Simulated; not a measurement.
# AgF under strain

All numbers below come from DFT PBE+D3(BJ), scalar-relativistic, plane waves, PAW. (420 eV cutoff, 12×12×8 k-mesh, Gaussian smearing of 0.10 eV, no spin polarisation)

Reference structure (relaxed):

```
CELL_PARAMETERS angstrom
2.47985 2.47985 0.00000
-2.47985 2.47985 0.00000
0.00000 0.00000 4.95970
ATOMIC_POSITIONS crystal
Ag 0.00000 0.00000 0.00000
Ag 0.50000 0.50000 0.50000
F 0.50000 0.50000 0.00000
F 0.00000 0.00000 0.50000
```

Deformation: c alone is stretched, the rest of the cell is held and the atoms relax, all within the symmetry that the strain leaves. Energies are extrapolated to zero smearing.

```
strain (%)  ΔE (meV/atom) a (Å) b (Å) c (Å)
      -3.0            3.9  3.507  3.507  4.811
      -2.0            1.6  3.507  3.507  4.861
      -1.0            0.4  3.507  3.507  4.910
      +0.0            0.0  3.507  3.507  4.960
      +1.0            0.3  3.507  3.507  5.009
      +2.0            1.3  3.507  3.507  5.059
      +3.0            3.0  3.507  3.507  5.108
```

Q: What stiffness (1/V) d²E/dε² at zero strain does a cubic fit over all points give?

A: A cubic fit gives (1/V) d²E/dε² = 80 GPa at zero strain (the elastic constant along c at held a and b).

Time and hardware: 7 of the runs behind this (PBE+D3(BJ) single point; inputs of 4 atoms) took 6.5 to 8.9 s of wall time each (median 6.8 s), on one thread (processor not recorded). The program was a development build.
